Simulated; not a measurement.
**Relaxation of Cd16CuTe16**

These are results of DFT PBE, scalar-relativistic, plane waves, PAW, not measurements. Settings: 420 eV cutoff, 2×2×2 k-mesh, shifted by half a step, Gaussian smearing of 0.01 eV, collinear spin.

What was changed: Cu interstitial, charge +1, atoms relaxed at the host's cell.

Spin-orbit coupling is left out, which matters for the bands and energies of heavy elements. The starting moments were lost, and the run ended without a moment.

In a supercell of 33 atoms the defect feels its periodic images.

Command:

```bash
dft run input.yaml --threads 4 --pin off --max-ram 10240MiB --backend cpu --events-out ev --progress --plain --runs-dir out
```

Input:

```yaml
crystal:
  lattice:
    - [-6.6192623146, 6.6192623146, -6.6192623146]
    - [6.6192623146, -6.6192623146, -6.6192623146]
    - [-6.6192623146, -6.6192623146, 6.6192623146]
  atoms:
    - { symbol: Cd, position: [0.2508543159, 0.7506202171, 0.0010913575] }
    - { symbol: Cd, position: [0.0009449949, 0.7509116826, 0.2513116763] }
    - { symbol: Cd, position: [0.7543964827, 0.753533266, 0.5005791096] }
    - { symbol: Cd, position: [0.5007235179, 0.5002605339, 0.0019722852] }
    - { symbol: Cd, position: [0.5021971505, 0.7580284271, 0.757698984] }
    - { symbol: Cd, position: [0.2484279838, 0.5013791775, 0.2465904793] }
    - { symbol: Cd, position: [0.0028877358, 0.500364208, 0.5007762314] }
    - { symbol: Cd, position: [0.751031402, 0.2506622099, 0.0012735833] }
    - { symbol: Cd, position: [0.7539079118, 0.4977438242, 0.7558845225] }
    - { symbol: Cd, position: [0.5001689684, 0.2453074727, 0.2464635573] }
    - { symbol: Cd, position: [0.2491525426, 0.2497869236, 0.5038662881] }
    - { symbol: Cd, position: [-0.001330491, -0.0017953737, -0.0012249491] }
    - { symbol: Cd, position: [0.0008582628, 0.2507619144, 0.7512351925] }
    - { symbol: Cd, position: [0.7511603191, 0.0005137363, 0.2511341994] }
    - { symbol: Cd, position: [0.500793434, 0.0009960858, 0.5007240433] }
    - { symbol: Cd, position: [0.2508570938, 0.000345054, 0.7510993254] }
    - { symbol: Te, position: [0.0028484282, 0.5006375251, 0.7508000928] }
    - { symbol: Te, position: [0.7509856436, 0.5006612977, 0.0030107609] }
    - { symbol: Te, position: [0.5011000516, 0.4966551015, 0.2552772953] }
    - { symbol: Te, position: [0.2507590785, 0.2503714153, 0.7528494332] }
    - { symbol: Te, position: [0.257894958, 0.5012479436, 0.5029660781] }
    - { symbol: Te, position: [-0.0010541807, 0.248348415, -0.0008461981] }
    - { symbol: Te, position: [0.7528160325, 0.2505658508, 0.2512389603] }
    - { symbol: Te, position: [0.5009893339, 0.0025021015, 0.751099141] }
    - { symbol: Te, position: [0.5021657375, 0.2568893542, 0.5019378396] }
    - { symbol: Te, position: [0.2490186318, -0.0011447887, -0.0006011138] }
    - { symbol: Te, position: [-0.0006319219, -0.0009990806, 0.2491957317] }
    - { symbol: Te, position: [0.7476382641, 0.7474222663, 0.7477639874] }
    - { symbol: Te, position: [0.7510517417, 0.0022670722, 0.5011282214] }
    - { symbol: Te, position: [0.5009249095, 0.7504846394, 0.0031002507] }
    - { symbol: Te, position: [0.2506372883, 0.7520048843, 0.2508963098] }
    - { symbol: Te, position: [0.0027608148, 0.7502972549, 0.5010973611] }
    - { symbol: Cu, position: [0.5024622643, 0.497449294, 0.500319788], spin: 2.0 }
  host:
    lattice:
      - [0.0, 3.3096311573, 3.3096311573]
      - [3.3096311573, 0.0, 3.3096311573]
      - [3.3096311573, 3.3096311573, 0.0]
    atoms:
      - { symbol: Cd, position: [0.0, 0.0, 0.0] }
      - { symbol: Te, position: [0.25, 0.25, 0.25] }
total_charge: 1
basis:
  ecutwfc: 420
  xc_grid: 2
kpoints:
  mp_grid: { grid: [2, 2, 2], shift: [0.5, 0.5, 0.5] }
hamiltonian:
  xc: pbe
scf:
  occupations: { method: gaussian, width: 0.01 }
output:
  forces: true
  stress: false
  eigenvalues: true
  populations: true
  charged_corrections:
    defect_position: [0.5, 0.5, 0.5]
    epsilon: [[12.6022, 0.0, 0.0], [0.0, 12.6022, 0.0], [0.0, 0.0, 12.6022]]
  write_density: true
  write_potential: true
  elf: true
  volumetric_format: npy
magnetization:
  spin_polarized: true
relax:
  adjacent_minimum: "off"
  f_tol: 0.025
  max_steps: 45
```

F is the free energy.

Steps:

| step | F − F(1) (eV) | largest force component (eV/Å) |
| --- | --- | --- |
| 1 | 0.0000 | 0.247 |
| 2 | -0.0379 | 0.127 |
| 3 | -0.0497 | 0.020 |
| 4 | -0.0497 | 0.020 |

Relaxed structure:

```cif
data_structure
_symmetry_space_group_name_H-M 'P 1'
_symmetry_Int_Tables_number 1
_cell_length_a 11.4649
_cell_length_b 11.4649
_cell_length_c 11.4649
_cell_angle_alpha 109.471
_cell_angle_beta 109.471
_cell_angle_gamma 109.471
_cell_volume 1160.08
loop_
_atom_site_label
_atom_site_type_symbol
_atom_site_fract_x
_atom_site_fract_y
_atom_site_fract_z
_atom_site_occupancy
Cd1 Cd 0.25104 0.75068 0.00120 1
Cd2 Cd 0.00114 0.75132 0.25180 1
Cd3 Cd 0.75680 0.75606 0.50162 1
Cd4 Cd 0.50119 0.50064 0.99748 1
Cd5 Cd 0.50148 0.75751 0.75791 1
Cd6 Cd 0.24520 0.50030 0.24517 1
Cd7 Cd 0.99861 0.50049 0.50111 1
Cd8 Cd 0.75166 0.25113 0.00188 1
Cd9 Cd 0.75705 0.50008 0.75715 1
Cd10 Cd 0.50102 0.24440 0.24521 1
Cd11 Cd 0.24570 0.24556 0.50160 1
Cd12 Cd 0.00328 0.00264 0.00343 1
Cd13 Cd 0.00125 0.25098 0.75164 1
Cd14 Cd 0.75148 0.00059 0.25158 1
Cd15 Cd 0.50114 0.99571 0.50094 1
Cd16 Cd 0.25093 0.00056 0.75110 1
Te1 Te 0.00361 0.50071 0.75148 1
Te2 Te 0.75183 0.50098 0.00388 1
Te3 Te 0.50114 0.50049 0.25767 1
Te4 Te 0.25085 0.25050 0.75314 1
Te5 Te 0.25882 0.50149 0.50185 1
Te6 Te 0.99878 0.24830 0.99894 1
Te7 Te 0.75309 0.25027 0.25124 1
Te8 Te 0.50148 0.00368 0.75200 1
Te9 Te 0.50132 0.25648 0.50145 1
Te10 Te 0.24902 0.99841 0.99880 1
Te11 Te 0.99914 0.99889 0.24947 1
Te12 Te 0.74365 0.74317 0.74439 1
Te13 Te 0.75195 0.00288 0.50174 1
Te14 Te 0.50117 0.75108 0.00377 1
Te15 Te 0.25023 0.75211 0.25063 1
Te16 Te 0.00327 0.75070 0.50140 1
Cu1 Cu 0.50106 0.49628 0.49906 1
```

The run converged. Time: 15 min on 4 threads of Arm Neoverse V1, with other jobs on the host, peak memory 7.5 GiB.